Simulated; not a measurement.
**ZrN under changes of volume**

One of the cells (12.167 Å³/atom); the others are scaled copies at fixed shape and fractional positions:

```
Zr N
1.0
     0.00000    2.30000    2.30000
     2.30000    0.00000    2.30000
     2.30000    2.30000    0.00000
Zr N
1 1
Direct
  0.50000 0.50000 0.50000
  0.00000 0.00000 0.00000
```

* Program: an electronic-structure code
* Functional: r2SCAN
* Potentials or basis: all-electron LAPW, scalar-relativistic
* Cutoff: 281 eV (chosen from the basis error)
* Basis error allowed: 0.001 eV/atom
* k mesh: 10 × 10 × 10
* Occupations: fermi-dirac, width 0.05 eV
* Spin: no spin polarisation

| volume (Å³/atom) | energy over the lowest point (meV/atom) | pressure (GPa) |
| --- | --- | --- |
| 11.437 | 27.79 | 15.5 |
| 11.680 | 9.37 | 8.9 |
| 11.924 | ? | ? |
| 12.167 | 0.00 | -2.3 |
| 12.410 | 7.25 | -7.1 |
| 12.654 | 21.39 | -11.4 |
| 12.897 | 41.73 | -15.3 |

Task: What does the run at 11.924 Å³/atom give?

Result: Energy over the lowest point 0.42 meV/atom; pressure 3.0 GPa.

Worked out: A Birch-Murnaghan fit of order 3 (a polynomial in V^(-2/3)) to the other rows has its minimum at 12.06 Å³/atom with B0 = V·E''(V) = 262 GPa and B' = 4.3. It gives 0.41 meV/atom at 11.924 Å³/atom, against the run's 0.42, and -dE/dV = 3.0 GPa, against 3.0.

Energies are extrapolated to zero smearing.

Time and hardware: 7 timed runs behind this (r2SCAN single point; inputs of 2 atoms) needed 8.7 to 10 s of wall time each (median 9 s), on one thread of AMD EPYC 7R43 (Zen 3). Launch command: `dft run input.yaml --threads 1 --pin off --max-ram 3072MiB --backend cpu --events-out ev --progress --plain --runs-dir out`. The hosts were shared, and the program was a development build.
